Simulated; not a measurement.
Crystal: CuPd.

```
Pd Cu
1.0
     1.35458    0.78207    4.21895
    -1.35458    0.78207    4.21895
     0.00000   -1.56413    4.21895
Pd Cu
1 1
Cartesian
  0.0000 0.0000 6.3284
  0.0000 0.0000 0.0000
```

The cell comes from a database or a generator and needn't be the stable form of this composition.

* Program: an electronic-structure code
* Task: relaxation of cell and atoms
* Functional: HSE03
* Potentials or basis: built-in PAW
* Cutoff: 420 eV (not typed: the program's choice for these potentials)
* k mesh: 6 × 6 × 6
* Occupations: fermi-dirac, width 0.05 eV
* Spin: no spin polarisation

At the start: volume 13.41 Å³/atom.

Question: How do energy, volume and symmetry change on relaxing?

Answer: It ends after 8 steps and the volume is 13.60 Å³/atom (+1.4 %); space group R-3m (No. 166, to 0.05 Å).

The path:
```tsv
step	energy change (eV)	largest force (eV/Å)	volume (Å³)
1	0.0000	0.0000	26.82
2	-0.0030	0.0000	27.17
3	-0.0035	0.0000	27.23
4	-0.0038	0.0000	27.22
5	-0.0039	0.0000	27.20
6	-0.0046	0.0000	27.20
7	-0.0047	0.0000	27.19
8	-0.0046	0.0000	27.19
```

Final structure:
```
Pd Cu
1.0
     1.35343    0.78141    4.28513
    -1.35343    0.78141    4.28513
     0.00000   -1.56281    4.28513
Pd Cu
1 1
Cartesian
  0.0000 0.0000 6.4277
  0.0000 0.0000 0.0000
```

Caveat: the k mesh is coarse (spacing up to 0.45 Å⁻¹), so the values aren't converged, least of all with exact exchange; the plane-wave basis is chosen anew once the cell has moved, so the energies of steps on either side of that aren't comparable; the pressure holds a Pulay correction of +0.3 GPa for the finite cutoff; the PAW data sets come from PBE, with cores solved anew for the run's functional, which leaves a small shift of forces and pressure.

Cost: a run of the HSE03 cell relaxation behind this (2 atoms in its input) took 2.8 min of wall time on 2 threads of Arm Neoverse V1, with a peak memory of 1.2 GiB. Command: `dft run input.yaml --threads 2 --pin off --max-ram 5632MiB --backend cpu --events-out ev --progress --plain --runs-dir out`. The host was shared, and the program was a development build.
